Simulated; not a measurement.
## NiF2: how the axes shrink under pressure

NiF2, P4_2/mnm, a = 4.757 Å, c = 3.138 Å. The program: PBE+U, PAW, 420 eV, Γ-centred 6×6×8 mesh on 6 atoms, Gaussian smearing 0.02 eV; U_eff Ni 6.20 eV; collinear spin, largest moment 1.8 μB. Cell and atoms are relaxed at each pressure, and no other structure is tried, so the rows at high pressure may lie past a change of phase. y = 100 ln(c/c0) with c0 = 3.1384 Å, so nearly a change in per cent. The pressures are the targets, met within 0.05 GPa.

| P (GPa) | y | 100 ln(a/a0) |
| --- | --- | --- |
| -3.0 | ? | ? |
| 0.0 | 0.00 | 0.00 |
| 3.0 | -0.59 | -1.09 |
| 8.0 | -1.44 | -2.61 |
| 15.0 | -2.42 | -4.38 |
| 30.0 | -3.96 | -7.39 |
| 60.0 | -5.66 | -11.89 |

Task: Fit y = c1 P + c2 P² to the other rows, give the linear compressibility along c, and predict the missing y.

Result: Least squares on the rows shown. y = −0.1777 P + 0.001395 P². The linear compressibility along c is −c1/100 = 1.78 per TPa, against 3.12 along a from the same fit to the last column (its missing entry is 1.26): the crystal is softer along a at low pressure. The runs next to zero pressure give 2.05 and 3.91, so a parabola over the whole range misstates the start. With a term in P³ added, the coefficient of P becomes -0.2003, 13 % more, which shows how far this figure hangs on the form. At P = -3.0 the fit asked for gives 0.55. The run gave 0.65, so the fit is 0.10 too low, within twice the rms miss on the fitted rows (0.08).

The state reached may not be the lowest one. The program reads another magnetic order as possibly lower. Moments started parallel, and an antiferromagnetic order may lie lower.

Cost: 7 runs of about 16 core-minutes in all, on Arm Neoverse V1 (shared hosts).